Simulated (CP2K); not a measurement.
Runs of CP2K 2026.2 on GaN. Symmetry: F-43m, No. 216, cubic system. Conventional cell: a = 4.507 Å, b = 4.507 Å, c = 4.507 Å, α = 90.00°, β = 90.00°, γ = 90.00°. Ga (site symmetry -43m) is surrounded by 4 N at 1.95 Å. Around N (site symmetry -43m) lie 4 Ga at 1.95 Å. The cell is a database's computed one.

```csv
task,level,cell,CUTOFF of the grids,points a segment of the path (NPOINTS),bands added on the path,cutoff of the non-local correlation (Ry),gap on the mesh (eV),pressure (GPa),largest force (eV/Å)
single point,LDA,as given,675 Ry,-,-,-,1.52,-1.2,-
band structure,PBE,strain_c = 0.02,450 Ry,10,6,-,1.53,3.4,0.17
band structure,PBE,strain_c = 0.04,450 Ry,10,6,-,(b),0.3,0.26
single point,BEEF-vdW,as given,675 Ry,-,-,300,1.84,8.3,-
band structure,PBE,strain_c = -0.02,450 Ry,10,6,-,(a),11.4,0.26
band structure,PBE,strain_c = 0.06,450 Ry,10,6,-,1.17,-2.4,0.29
single point,M06-L,as given,675 Ry,-,-,-,1.84,6.4,-
single point,AM05,as given,675 Ry,-,-,-,1.62,1.7,-
band structure,PBE,strain_c = 0,450 Ry,10,6,-,1.69,7.1,-
band structure,PBE,strain_c = -0.04,450 Ry,10,6,-,1.82,16.5,0.64
single point,vdW-DF-cx,as given,675 Ry,-,-,300,1.60,3.3,-
single point,PBE,as given,675 Ry,-,-,-,1.69,7.0,-
```

Alike in all rows: potentials or basis POTENTIAL_UZH Ga GTH-PBE-q13, N GTH-PBE-q5; TZVP-MOLOPT-PBE-GTH basis; no spin polarisation; k mesh 10 × 10 × 10; smearing fermi-dirac 0.05 eV.

Estimate the missing entries.

(a) 1.76; (b) 1.36.

Caveats: the basis of atomic orbitals isn't converged, which shifts pressures, moduli and gaps; the potentials were made for another functional, which shifts forces and pressure (some runs); the run breaks the cell's symmetry a little (some runs).

A k mesh can miss the band edges, and the runs leave out spin-orbit coupling on Ga.

Wall times with 2 atoms in the input: vdW-DF-cx single point, 90 s; LDA single point, 91 s; AM05 single point, 93 s; PBE single point, 99 s; BEEF-vdW single point, 1.7 min; PBE band structure (6 runs), 98 s to 1.9 min each; M06-L single point, 3.9 min. They ran on one thread of Arm Neoverse V1. Launch command of the longest: `OMP_NUM_THREADS=1 cp2k.psmp -i gan_scf.inp -o gan_scf.out`. Each time covers all that its run computed. The hosts were shared, so the times are rough.
